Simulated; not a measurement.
**K3TaF8: levels and charges under dearer methods**

A database entry relaxed whole under r2SCAN at zero pressure (P6_3mc, No. 186):

```
CELL_PARAMETERS angstrom
8.22504 0.00000 0.00000
-4.11252 7.12310 0.00000
0.00000 0.00000 6.24421
ATOMIC_POSITIONS crystal
K 0.15420 0.30840 0.24454
K 0.84580 0.15420 0.74454
K 0.69160 0.84580 0.24454
K 0.84580 0.69160 0.74454
K 0.15420 0.84580 0.24454
K 0.30840 0.15420 0.74454
Ta 0.33333 0.66667 0.73986
Ta 0.66667 0.33333 0.23986
F 0.00000 0.00000 0.00290
F 0.00000 0.00000 0.50290
F 0.43804 0.56196 0.53361
F 0.87608 0.43804 0.03361
F 0.43804 0.87608 0.53361
F 0.56196 0.43804 0.03361
F 0.12392 0.56196 0.53361
F 0.56196 0.12392 0.03361
F 0.33333 0.66667 0.05456
F 0.66667 0.33333 0.55456
F 0.20074 0.79926 0.81794
F 0.40149 0.20074 0.31794
F 0.20074 0.40149 0.81794
F 0.79926 0.20074 0.31794
F 0.59851 0.79926 0.81794
F 0.79926 0.59851 0.31794
```

Its volume is 15.24 Å³ an atom, -1.9 % against the entry's 15.53, a measured cell (2010, 298 K).

Single points on this cell with plane-wave PAW DFT (r2SCAN 500 eV, hybrids 420 eV; fermi-dirac occupations of width 0.020 eV; no moments): r2SCAN on a 6×6×6 Γ-centred mesh; r2SCAN with spin-orbit coupling on a 6×6×2 Γ-centred mesh; HSE06 on a 6×6×2 Γ-centred mesh; PBE0 on a 6×6×2 Γ-centred mesh.

Question: What does each level give for gap and charges?

Answer: The runs give:

| level | gap (eV), or kind | pressure (GPa) | Bader charge of K (e) | Bader charge of Ta (e) | Bader charge of F (e) |
| --- | --- | --- | --- | --- | --- |
| r2SCAN | 4.42 | 0.0 | +0.90 | +3.29 | -0.75 |
| r2SCAN with spin-orbit coupling | 4.35 | 0.0 | +0.90 | +3.29 | -0.75 |
| HSE06 | its mesh misses the band edges | 0.8 | +0.91 | +3.36 | -0.76 |
| PBE0 | its mesh misses the band edges | 0.8 | +0.91 | +3.36 | -0.76 |

Under r2SCAN the gap is 4.42 eV, over mesh and band path. Spin-orbit coupling moves the r2SCAN gap by -0.07 eV. The charge on Ta goes from +3.29 to +3.36 e under HSE06.

Caveats: the relaxation kept the start's symmetry; hybrid pressures are good to a few tenths of a GPa; pressure is positive in compression.

Time and hardware: 5 timed runs behind this (inputs of 24 atoms) needed 3 to 23 min of wall time each (median 11 min), on 6 threads of AMD EPYC 7R43 (Zen 3). Launch command: `dft run input.yaml --threads 6 --pin off --max-ram 14336MiB --backend cpu --events-out ev --progress --plain --runs-dir out`. The hosts were shared, and the program was a development build.
